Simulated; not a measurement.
**Two states of GdTiGe**

```xyz
6
Lattice="-2.0254 2.0254 7.7066 2.0254 -2.0254 7.7066 2.0254 2.0254 -7.7066" Properties=species:S:1:pos:R:3 pbc="T T T"
Gd    0.0000    0.0000    5.0124
Gd    0.0000    0.0000   10.4009
Ge    0.0000    0.0000    1.8712
Ge    0.0000    0.0000   13.5421
Ti    2.0254    0.0000    0.0000
Ti    0.0000    2.0254    0.0000
```

Single point with PBE, with U_eff = 5.15 eV on Gd f, U_eff = 1.83 eV on Ti d (all-electron-ortho-atomic projectors). Cutoff 420 eV, PAW datasets, 6×6×6 Γ-centred k mesh, fermi-dirac filling (width 0.1 eV).

State A: Gd1 up, Gd2 up, Ti5 up, Ti6 up (collinear spin). State B: Gd1 up, Gd2 up, Ti6 up (collinear spin).

Task: Compare the two self-consistent states.

Result: State A is lower by 55.6 meV an atom at zero smearing; in free energy at this smearing B lies +51.1 meV an atom from A.

```json
{"state": "A", "free energy (meV/atom)": "0.0", "largest moment in a small sphere (μB)": "7.27", "net moment (μB/cell)": "18.19", "gap on mesh (eV)": "metal", "pressure (GPa)": "3.9", "largest force (eV/Å)": "0.19"}
{"state": "B", "free energy (meV/atom)": "51.1", "largest moment in a small sphere (μB)": "7.28", "net moment (μB/cell)": "16.54", "gap on mesh (eV)": "metal", "pressure (GPa)": "3.7", "largest force (eV/Å)": "0.12"}
```

Origin: a database entry at a rescaled volume. Caveats: the k mesh is coarse if the cell is a metal.

Of two timed runs behind this (inputs of 6 atoms), the shorter took 5.2 min of wall time and the longer 15 min, on one thread (processor not recorded). The program was a development build.
